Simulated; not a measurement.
## CoPd under changes of volume

One of the cells (13.473 Å³/atom); the others are scaled copies at fixed shape and fractional positions:

```
CELL_PARAMETERS angstrom
1.34593 0.77707 4.29392
-1.34593 0.77707 4.29392
0.00000 -1.55415 4.29392
ATOMIC_POSITIONS crystal
Pd 0.50000 0.50000 0.50000
Co 0.00000 0.00000 0.00000
```

The cell comes from a database or a generator and needn't be the stable form of this composition.

- Program: an electronic-structure code
- Functional: PBEsol
- Potentials or basis: built-in PAW
- Cutoff: 420 eV (not typed: the program's choice for these potentials)
- k mesh: 11 × 11 × 11
- Occupations: fermi-dirac, width 0.05 eV
- Spin: collinear spin, ferromagnetic start
- Starting moments: [0.0, 2.0] μB

```tsv
volume (Å³/atom)	energy over the lowest point (meV/atom)	pressure (GPa)	moment (μB per cell)
12.665	0.00	1.8	2.16
12.934	0.93	-2.7	2.17
13.203	8.91	-6.6	2.18
13.473	23.09	-10.1	2.19
13.742	42.74	-13.1	2.19
14.012	67.19	-15.8	2.19
14.281	?	?	?
```

**Question.** What does the run at 14.281 Å³/atom give?

**Answer.** Energy over the lowest point 95.83 meV/atom; pressure -18.1 GPa; moment 2.20 μB per cell.

Worked out: A Birch-Murnaghan fit of order 3 (a polynomial in V^(-2/3)) to the other rows has its minimum at 12.76 Å³/atom with B0 = V·E''(V) = 215 GPa and B' = 5.1 at fixed shape and positions, which overstates the stiffness. It gives 95.77 meV/atom at 14.281 Å³/atom, against the run's 95.83, and -dE/dV = -18.2 GPa, against -18.1. A straight line through the other rows of the moment, of slope 0.0233 μB per Å³/atom, extrapolates to 2.20 μB, against the run's 2.20.

Energies are extrapolated to zero smearing.

Caveats: the PAW data sets come from PBE, with cores solved anew for the run's functional, which leaves a small shift of forces and pressure.

Time and hardware: 7 timed runs behind this (PBEsol single point; inputs of 2 atoms) needed 13 to 18 s of wall time each (median 16 s), on one thread of Intel Xeon at 2.3 GHz. Launch command: `dft run input.yaml --threads 1 --pin off --max-ram 3584MiB --backend cpu --events-out ev --progress --plain --runs-dir out`. The hosts were shared, and the program was a development build.
